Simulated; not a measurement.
An 8-atom cell of SrLi2GeS4 from a published structure, relaxed with r2SCAN. It is tetragonal, I-42m (No. 121); a = 6.561 Å, c = 7.825 Å in the conventional setting, 21.05 Å³ an atom. Around Li lie 4 S at 2.47 Å; around Sr lie 8 S at 3.09–3.21 Å; around Ge lie 4 S at 2.22 Å; around S lie 1 Ge at 2.22 Å and 2 Li at 2.47 Å and 2 Sr at 3.09–3.21 Å.

4 runs of a PAW code on this cell differ in the functional (and in the settings that go with it). Levels are in eV from each run's valence top; v1 is the last filled band, c1 the first empty one.

Run A, mean stress -0.3 GPa (compression positive):
```
point     v5     v3     v1    c1    c2    c3
    Γ  -1.41  -0.48  -0.45  5.04  5.71  6.80
    X  -1.39  -1.32  -0.49  5.24  6.16  6.51
    P  -1.45  -1.14  -0.93  5.03  5.90  6.25
```

Run B, mean stress 0.0 GPa (compression positive):
```
point     v5     v3     v1    c1    c2    c3
    Γ  -1.34  -0.50  -0.47  3.79  4.38  5.37
    X  -1.33  -1.21  -0.48  3.77  4.79  5.22
    P  -1.41  -1.13  -0.87  3.58  4.63  4.90
```

Run C, mean stress +1.2 GPa (compression positive):
```
point     v5     v3     v1    c1    c2    c3
    Γ  -1.30  -0.49  -0.45  3.21  3.95  4.90
    X  -1.29  -1.19  -0.47  3.34  4.38  4.73
    P  -1.38  -1.11  -0.85  3.13  4.10  4.47
```

Run D, mean stress -0.2 GPa (compression positive):
```
point     v5     v3     v1    c1    c2    c3
    Γ  -1.39  -0.48  -0.45  4.35  4.99  6.07
    X  -1.37  -1.30  -0.49  4.51  5.44  5.80
    P  -1.44  -1.13  -0.92  4.31  5.18  5.53
```

Problem. Match the runs to PBE, r2SCAN, HSE06, PBE0.

Solution. A is PBE0, B is r2SCAN, C is PBE, D is HSE06. In order of the gap: PBE 2.19, r2SCAN 2.56, HSE06 3.24, PBE0 3.95 eV.

Spin-unpolarised calculation; the starting structure is a published one, and the numbers are computed.

Spin-orbit coupling is left out.

The program warns that its thresholds are loose for a hybrid's stress.

The meshes of the hybrids are coarse, so their gaps aren't converged to the digits shown.
